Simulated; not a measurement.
CsNbF6: short molecular dynamics at 2600 K

All numbers below come from DFT PBE, scalar-relativistic, plane waves, PAW. Cutoff 420 eV, shifted (0.5, 0.5, 0.5 steps) 2×2×2 k-points, Fermi–Dirac smearing of 0.22 eV. The mesh is coarse. Spin–orbit coupling is left out, which matters for the heavy elements here. No spin polarisation.

16 atoms, starting at 1.10 times the perfect crystal's volume (space group R-3, the cell as given, not relaxed at this level); Nosé–Hoover thermostat at 2600 K, fixed cell; 51 steps of 2 fs. The run is short and not equilibrated.

First frame:

```yaml
crystal:
  lattice:
    - [-4.05996, -2.34402, 5.61699]
    - [4.05996, -2.34402, 5.61699]
    - [0.00000, 4.68804, 5.61699]
  atoms:
    - { symbol: Cs, position: [0.00000, 0.00000, 0.00000] }
    - { symbol: Cs, position: [0.50000, 0.50000, 0.50000] }
    - { symbol: Nb, position: [0.25000, 0.25000, 0.25000] }
    - { symbol: Nb, position: [0.75000, 0.75000, 0.75000] }
    - { symbol: F, position: [0.33985, 0.96695, 0.24105] }
    - { symbol: F, position: [0.83985, 0.46695, 0.74105] }
    - { symbol: F, position: [0.24105, 0.33985, 0.96695] }
    - { symbol: F, position: [0.74105, 0.83985, 0.46695] }
    - { symbol: F, position: [0.96695, 0.24105, 0.33985] }
    - { symbol: F, position: [0.46695, 0.74105, 0.83985] }
    - { symbol: F, position: [0.16015, 0.53305, 0.25895] }
    - { symbol: F, position: [0.66015, 0.03305, 0.75895] }
    - { symbol: F, position: [0.25895, 0.16015, 0.53305] }
    - { symbol: F, position: [0.75895, 0.66015, 0.03305] }
    - { symbol: F, position: [0.53305, 0.25895, 0.16015] }
    - { symbol: F, position: [0.03305, 0.75895, 0.66015] }
```

| Item | Value |
| --- | --- |
| Mean temperature over the second half | 1707 K |
| Mean pressure over the second half (kinetic part included) | 2.9 GPa |
| Mean potential energy above the perfect crystal (as given, at volume ratio 1; besides heat the difference comes from the volume, 10 % larger, and the crystal's own forces of up to 1.28 eV/Å and pressure of 6.5 GPa; its own run had another smearing, without effect beside its gap) | 124 meV/atom |
| Drift of the conserved energy over the run | 0.7 meV/atom |
| Mean-square drift of Cs from first to last step (mean shift of all atoms removed) | 0.35 Å² |
| Mean-square drift of F from first to last step (mean shift of all atoms removed) | 1.39 Å² |
| Mean-square drift of Nb from first to last step (mean shift of all atoms removed) | 0.06 Å² |

Pair distribution functions g(r), second half of the run, up to half the cell's height:

| r (Å) | Cs-F | F-F | F-Nb |
| --- | --- | --- | --- |
| 1.65 | 0.0 | 0.0 | 0.0 |
| 1.75 | 0.0 | 0.0 | 0.7 |
| 1.85 | 0.0 | 0.0 | 13.5 |
| 1.95 | 0.0 | 0.0 | 13.8 |
| 2.05 | 0.0 | 0.0 | 6.3 |
| 2.15 | 0.0 | 0.2 | 0.1 |
| 2.25 | 0.0 | 0.2 | 0.0 |
| 2.35 | 0.0 | 1.1 | 0.0 |
| 2.45 | 0.0 | 2.5 | 0.0 |
| 2.55 | 0.5 | 2.6 | 0.0 |
| 2.65 | 0.4 | 2.0 | 0.0 |
| 2.75 | 0.5 | 2.3 | 0.0 |
| 2.85 | 1.3 | 1.8 | 0.0 |
| 2.95 | 1.6 | 1.0 | 0.0 |
| 3.05 | 1.8 | 1.1 | 0.0 |
| 3.15 | 3.8 | 1.1 | 0.0 |

Along the run (potential energy from its first value; pressure with the kinetic part):

```tsv
t (fs)	T (K)	ΔE_pot (meV/atom)	P (GPa)
0.0	2600	0.0	0.1
4.0	2474	15.4	-0.6
8.0	2214	47.3	-0.8
12.0	1936	81.3	-0.6
16.0	1753	103.8	-0.6
20.0	1693	111.5	-0.6
24.0	1697	111.6	-0.6
28.0	1703	111.9	-0.3
32.0	1676	116.4	0.6
36.0	1608	126.1	2.0
40.0	1528	137.5	3.5
44.0	1517	140.8	4.6
48.0	1633	128.8	4.9
52.0	1826	107.9	4.3
56.0	1978	92.5	3.4
60.0	2008	92.6	2.5
64.0	1912	108.1	1.8
68.0	1756	131.0	1.4
72.0	1630	150.2	1.2
76.0	1595	158.2	1.2
80.0	1640	156.7	1.4
84.0	1702	153.6	1.9
88.0	1706	158.0	3.0
92.0	1607	175.0	4.3
96.0	1466	197.1	5.4
100.0	1432	206.0	5.6
```

Wall-clock times with 16 atoms in the input: PBE single point, 3.1 s; PBE dynamics run, 2.6 min. They ran on 4 threads (processor not recorded). Launch command: `dft run input.yaml --threads 4 --pin off --max-ram 5120MiB --backend cpu --events-out ev --progress --plain --runs-dir out`. Each time covers all that its run computed. The program was a development build.
